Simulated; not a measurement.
# A series in displacement on BAs

All atoms of one element of a crystal moved along a line, all else fixed, by plane-wave density functional theory with PAW datasets, free energies less that of the undisturbed cell, pressure positive in compression; scalar-relativistic. The results are calculated, by an electronic-structure code.

The cell before atoms are moved (space group F-43m, No. 216):
```
cell vectors (Å)
   0.0000     2.3885     2.3885
   2.3885     0.0000     2.3885
   2.3885     2.3885     0.0000
atoms (fractions of the cell vectors)
B   0.00000  0.00000  0.00000
As  0.75000  0.75000  0.75000
```

Settings of every row: functional PBE; dispersion none; spin none; wave cutoff 420 eV; k mesh 10x10x10; occupations gaussian; smearing width 0.05 eV; k shift 0x0x0; start as given; moved element B; direction 0.57735, 0.57735, 0.57735 Cartesian unit vector.

Limits: gap closes along the scan on a mesh chosen for the insulator; reference crystal is not relaxed; semilocal functionals tend to give too small a gap; no spin-orbit coupling, which shifts gaps with heavier elements (BAs).

```
row  displacement (Å)  force along direction (eV/Å summed over the moved atoms)  energy change (eV a cell)  pressure (GPa)  gap on mesh (eV)
  1              -0.3                                                      7.58                     1.0059           11.78                 0
  2            -0.225                                                      5.20                     0.5285           7.351                 0
  3             -0.15                                                      3.13                     0.2182           4.605               0.4
  4            -0.075                                                      1.40                     0.0505           3.179             0.837
  5                 0                                                         0                          0           2.769             1.184
  6             0.075                                                         ?                          ?               ?                 ?
  7              0.15                                                     -1.88                     0.1567           3.891                 0
  8             0.225                                                     -2.36                     0.3187           4.968                 0
  9            0.2625                                                     -2.42                     0.4085           5.532                 0
 10               0.3                                                     -2.53                     0.5015            6.17                 0
```

Question: what force along direction should row 6 give?

Worked fit of force along direction. Take t = displacement, in Å. The shown rows have t = -0.3, -0.225, -0.15, -0.075, 0, 0.15, 0.225, 0.2625, 0.3. Least squares give force along direction = −0.008 − 16.777 × t + 28.29 × t² eV/Å summed over the moved atoms; a straight line predicts inner rows, each left out in turn, worse (root mean square 0.87 against 0.026 eV/Å summed over the moved atoms). The rows lie off it by 0.01, 0.00, -0.02, -0.01, 0.01, 0.01, -0.01, 0.04, -0.03. The withheld row has t = 0.075, so the fit gives −0.008 − 16.777 × (0.075) + 28.29 × (0.075)² = -1.11 eV/Å summed over the moved atoms.

The calculation gave -1.10 eV/Å summed over the moved atoms. The fit lies 0.01 eV/Å summed over the moved atoms (0.099 % of the column's range) below it, one unit of the last digit.

The other values of row 6: energy change 0.0429 eV a cell; pressure 3.091 GPa; gap on mesh 0.542 eV.
